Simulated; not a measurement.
# What moves the field gradients of SrLiAlF6?

Cell of run 1: a Materials Project structure (computed, not necessarily an observed phase), taken as it stands.

```xyz
18
Lattice="5.0404 0.0000 0.0000 -2.5202 4.3651 0.0000 0.0000 0.0000 10.2466" Properties=species:S:1:pos:R:3 pbc="T T T"
Li    0.0000    2.9101    2.5617
Li    2.5202    1.4550    7.6850
Sr    0.0000    0.0000    0.0000
Sr    0.0000    0.0000    5.1233
Al    2.5202    1.4550    2.5617
Al    0.0000    2.9101    7.6850
F     1.8755    0.1219    1.5263
F     1.4768    2.8018    6.6496
F    -0.6447    4.2431    6.6496
F    -0.8322    1.6852    6.6496
F     3.3523    2.6799    3.5970
F     3.9970    1.5633    1.5263
F     1.6880    2.6799    1.5263
F     3.1649    0.1219    3.5970
F    -1.4768    2.8018    8.7203
F     1.0434    1.5633    3.5970
F     0.6447    4.2431    8.7203
F     0.8322    1.6852    8.7203
```

Sites (sets of like atoms) are named by element and the number of their first atom in this list.

All runs are DFT with the program (plane waves and PAW, scalar-relativistic unless spin–orbit coupling is named, Γ-centred meshes, Fermi–Dirac smearing where given) in this cell.

Run 1: PBE, atoms as given; 420 eV, 5×5×3 k-points, smearing 0.02 eV.
Run 2: r2SCAN, atoms as given; 500 eV, 5×5×3 k-points, smearing 0.02 eV.
Run 3: PBE with spin–orbit coupling, atoms as given; 420 eV, 5×5×3 k-points, smearing 0.02 eV.

Question: What does each run give, and what moves the gradients most?

Answer: 

```tsv
run	Sr V_zz (η)	F V_zz (η)
1	-4.23 (0.00)	5.83 (0.31)
2	-4.38 (0.00)	5.69 (0.26)
3	-4.23 (0.00)	5.83 (0.31)
```

V_zz in 10²¹ V/m²; 2 of the 4 sets of like atoms are followed. Against run 1, the gradient tensors on these sites move by at most 0.28 in run 2 (F), 0.00 in run 3. Taken one at a time, the functional (r2SCAN with its higher cutoff) moves the tensors on these sites by up to 0.28 (largest principal value of the change, on F), spin–orbit coupling by 0.00.

In runs 1, 3 the atoms aren't at the calculated equilibrium (largest force 0.31, 0.31 eV/Å).

Time and hardware: 3 timed runs behind this (inputs of 18 atoms) needed 17 s to 2.8 min of wall time each, on one thread of Arm Neoverse V2. Launch command: `dft run input.yaml --threads 1 --pin off --max-ram 2560MiB --backend cpu --events-out ev --progress --plain --runs-dir out`. The hosts were shared with other jobs. The program was a development build.
